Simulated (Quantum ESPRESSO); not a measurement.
**SiC (Moissanite 3C) under changes of volume**

One of the cells (10.346 Å³/atom); the others are scaled copies at fixed shape and fractional positions:

```
CELL_PARAMETERS angstrom
0.00000 2.17900 2.17900
2.17900 0.00000 2.17900
2.17900 2.17900 0.00000
ATOMIC_POSITIONS crystal
Si 0.00000 0.00000 0.00000
C 0.75000 0.75000 0.75000
```

```yaml
Program: Quantum ESPRESSO 7.5
Functional: r2SCAN
Potentials_or_basis: SG15 PBE 1.2
Cutoff: 1197 eV
Density_cutoff: 4789 eV
k_mesh: 8 × 8 × 8
Occupations: fermi-dirac, width 0.05 eV
Spin: no spin polarisation
```

```csv
volume (Å³/atom),energy over the lowest point (meV/atom),pressure (GPa),gap on the mesh (eV)
9.725,33.55,16.8,1.69
9.932,15.55,11.1,1.70
10.139,?,?,?
10.346,0.00,1.2,1.72
10.553,1.20,-3.0,1.73
10.760,7.66,-6.9,1.74
10.967,18.88,-10.4,1.75
```

Problem. What does the run at 10.139 Å³/atom give?

Solution. Energy over the lowest point 4.59 meV/atom; pressure 5.9 GPa; gap on the mesh 1.71 eV.

Worked out: A Birch-Murnaghan fit of order 3 (a polynomial in V^(-2/3)) to the other rows has its minimum at 10.40 Å³/atom with B0 = V·E''(V) = 219 GPa and B' = 3.9. It gives 4.58 meV/atom at 10.139 Å³/atom, against the run's 4.59, and -dE/dV = 5.9 GPa, against 5.9. A straight line through the other rows of the gap, of slope 0.499 eV per unit of ln V, gives 1.71 eV, against the run's 1.71.

Energies are extrapolated to zero smearing.

Caveats: the potentials were made for another functional, which shifts forces and pressure.

A mesh can miss the band edges.

Timing: 7 timed runs behind this (r2SCAN single point; inputs of 2 atoms) took 2.1 to 2.4 min of wall time each (median 2.3 min), on 2 MPI ranks of Arm Neoverse V1. Launch command: `OMP_NUM_THREADS=1 mpirun -n 2 pw.x -nk 2 -in pw.in > pw.out`. The hosts were shared, so the times are rough.
